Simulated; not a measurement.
## CoPd: single point with PBEsol

Crystal: CoPd.

```
CELL_PARAMETERS angstrom
1.34593 0.77707 4.29392
-1.34593 0.77707 4.29392
0.00000 -1.55415 4.29392
ATOMIC_POSITIONS crystal
Pd 0.50000 0.50000 0.50000
Co 0.00000 0.00000 0.00000
```

The cell comes from a database or a generator and needn't be the stable form of this composition.

```json
{
  "Program": "unnamed code",
  "Task": "single point",
  "Functional": "PBEsol",
  "Potentials or basis": "built-in PAW",
  "Cutoff": "420 eV (not typed: the program's choice for these potentials)",
  "k mesh": "10 × 10 × 10",
  "Occupations": "fermi-dirac, width 0.05 eV",
  "Spin": "collinear spin, ferromagnetic start",
  "Starting moments": "[0.0, 1.0] μB",
  "Fixed moment": "1 μB"
}
```

```json
{
 "Pressure": "-13.5 GPa",
 "Net moment": "1.00 μB per cell",
 "Absolute moment": "1.37 μB per cell",
 "Site moments": "Pd -0.08; Co +1.17 μB"
}
```

Stress tensor (GPa, compression positive):
```
-13.71   0.00   0.00
  0.00 -13.71   0.00
  0.00   0.00 -13.05
```

Wall time 8 s on 2 threads of Intel(R) Xeon(R) Platinum 8488C (Sapphire Rapids), on a shared host, peak memory 0.44 GiB.

Caveat: the total moment is fixed, so each spin has its own Fermi level; the PAW data sets come from PBE, with cores solved anew for the run's functional, which leaves a small shift of forces and pressure; the thresholds are loose for stress.
